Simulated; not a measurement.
Input and output of a single-point calculation on BeTe (P6_3mc) from a database structure (a PAW code, HSE06+SOC). The geometry is the r2SCAN minimum.

Input (YAML):
```yaml
crystal:
  lattice:
    - [3.9866205705, 0.0, 0.0]
    - [-1.9933102853, 3.4525146892, 0.0]
    - [0.0, 0.0, 6.5813752254]
  atoms:
    - { symbol: Be, position: [0.6666666667, 0.3333333333, 0.5007386971] }
    - { symbol: Be, position: [0.3333333333, 0.6666666667, 0.0007386971] }
    - { symbol: Te, position: [0.6666666667, 0.3333333333, 0.8742623029] }
    - { symbol: Te, position: [0.3333333333, 0.6666666667, 0.3742623029] }
kpoints:
  mp_grid: { grid: [6, 6, 2] }
  band_path:
    path:
      - [0.0, 0.0, 0.0]
      - [0.5, 0.0, 0.0]
      - [0.3333333333, 0.3333333333, 0.0]
      - [0.0, 0.0, 0.5]
      - [0.5, 0.0, 0.5]
      - [0.3333333333, 0.3333333333, 0.5]
      - [0.0, 0.5, 0.0]
    npoints: 1
hamiltonian:
  xc: hse06
scf:
  occupations: { method: fixed }
  n_extra_bands: 10
magnetization:
  noncollinear: true
  spin_orbit: true
output:
  eigenvalues: true
```

Run as `dft run input.yaml --threads 2 --pin off --max-ram 2211MiB --backend cpu --events-out ev --progress --plain --runs-dir out`.

Q: It ran on 2 threads of Arm Neoverse V1, on a shared host. About how long did it take, and what peak of host memory did it reach?

A: About 12 min, with a peak of 1.7 GiB.

Abridged output:
```
Pseudopotential: Be, paw_fr, valence charge 2, recommended cutoff 420 eV (normal)
Pseudopotential: Te, paw_fr, valence charge 16, recommended cutoff 420 eV (normal)
Functional definition: HSE06
  parameter a = 0.25
  parameter omega = 0.11/bohr
  exchange = pbe_x - a*pbe_x_sr(omega) + a*exact_x_sr(omega)
  correlation = pbe_c
Crystal: 4 atoms, lattice volume = 90.585 Å³
Basis set: ecut = 420 eV, 1761 PW (Γ)
Bands: 46, of which v1, the nominal top of the filled ones, is band 36 counted from 1 (35 counted from 0)
Symmetry: 12 space group operations + 12 with time reversal
Magnetic group: BNS 186.204 (UNI 1434)
k-points: 14 of 72
Projection manifold: j_resolved (fully-relativistic pseudo-atomic orbitals)
[warm-up without exact exchange]
SCF iter   1: HF=-14152.499777 eV  Δρ=2.93e-2  dr2=9.84e-1
SCF iter   2: HF=-14152.329401 eV  Δρ=1.79e-2  dr2=3.22e-1
SCF iter   3: HF=-14152.267219 eV  Δρ=3.48e-3  dr2=7.37e-3
SCF iter   4: HF=-14152.268262 eV  Δρ=9.91e-4  dr2=5.80e-4
SCF iter   5: HF=-14152.268538 eV  Δρ=1.75e-4  dr2=1.19e-5
SCF 1 stopped early in 5 iterations: F = -14152.268541 eV  dr2 = 1.19e-5
[exact exchange on]
Exchange kernel: α = 0.2500, screened, ω = 0.2079 Å⁻¹, Wigner–Seitz truncation, v(0) = 1032.1657 eV·Å³, q-mesh 6×6×2
SCF iter   1: HF=-14152.102935 eV  Δρ=3.15e-3  dr2=1.02e-2
SCF iter   2: HF=-14152.099579 eV  Δρ=1.56e-3  dr2=1.33e-3
SCF iter   3: HF=-14152.104080 eV  Δρ=4.11e-4  dr2=1.09e-4
SCF iter   4: HF=-14152.104051 eV  Δρ=1.03e-4  dr2=1.47e-5
SCF iter   5: HF=-14152.104115 eV  Δρ=4.25e-5  dr2=2.54e-6
SCF 2 stopped early in 5 iterations: F = -14152.104114 eV  dr2 = 2.54e-6
hybrid outer 1: dexx = +5.618e-3 eV, tail = 9.39e-5 eV
SCF iter   1: HF=-14152.104315 eV  Δρ=3.17e-5  dr2=1.60e-6
SCF iter   2: HF=-14152.104315 eV  Δρ=1.56e-5  dr2=2.10e-7
SCF iter   3: HF=-14152.104315 eV  Δρ=6.57e-6  dr2=8.52e-8
SCF 3 converged in 3 iterations: F = -14152.104315 eV  dr2 = 8.52e-8
hybrid outer 2: dexx = +2.089e-7 eV, tail = 1.86e-7 eV, Δε = 1.66e-3 eV
NSCF: frozen V_eff on 7 k-points
Free energy (F): -14152.104315 eV
Fermi energy:    7.209216 eV
```

bands.tsv, columns around the gap (it counts bands from 0):
```tsv
# k_distance	band_26	band_27	band_28	band_29	band_30	band_31	band_32	band_33	band_34	band_35	band_36	band_37	band_38	band_39	band_40	band_41	band_42	band_43
# fermi_ev = 7.209216
# [0, 0, 0] at k_distance = 0.000000
# [0.5, 0, 0] at k_distance = 0.909943
# [0.3333333333, 0.3333333333, 0] at k_distance = 1.435299
# [0, 0, 0.5] at k_distance = 2.589360
# [0.5, 0, 0.5] at k_distance = 3.499303
# [0.3333333333, 0.3333333333, 0.5] at k_distance = 4.024659
# [0, 0.5, 0] at k_distance = 4.734488
# levels_relative_to = fermi_ev
0.000	-1.924	-1.924	-1.387	-1.387	-1.103	-1.103	-0.139	-0.139	0.000	0.000	3.207	3.207	3.884	3.884	3.910	3.910	4.015	4.015
0.910	-5.326	-5.326	-4.474	-4.474	-3.191	-3.191	-2.858	-2.858	-1.601	-1.601	2.592	2.592	4.244	4.244	4.712	4.712	5.072	5.072
1.435	-5.274	-5.254	-4.995	-4.995	-3.659	-3.659	-3.651	-3.400	-3.281	-3.281	2.684	2.684	6.635	6.772	6.772	6.785	6.910	7.164
2.589	-4.069	-4.069	-1.359	-1.359	-1.359	-1.359	-0.795	-0.795	-0.795	-0.795	3.711	3.711	3.711	3.711	4.720	4.720	4.720	4.720
3.499	-6.244	-6.244	-2.800	-2.800	-2.800	-2.800	-2.327	-2.327	-2.327	-2.327	2.906	2.906	2.906	2.906	3.865	3.865	3.865	3.865
4.025	-5.743	-5.743	-4.698	-4.698	-4.314	-4.314	-2.231	-2.231	-2.097	-2.097	3.723	3.723	3.735	3.735	5.287	5.287	5.397	5.397
4.734	-5.326	-5.326	-4.474	-4.474	-3.191	-3.191	-2.858	-2.858	-1.601	-1.601	2.592	2.592	4.244	4.244	4.712	4.712	5.072	5.072
```
In order the rows are Γ, M, K, A, L, H, M.

HSE06+SOC gives an indirect gap of 2.59 eV, from Γ to M; the least direct gap is 3.21 eV at Γ. The gap is the least over the mesh and the extra points.

Calculated for a static, non-magnetic cell.

The meshes of the hybrids are coarse, so their gaps aren't converged to the digits shown.
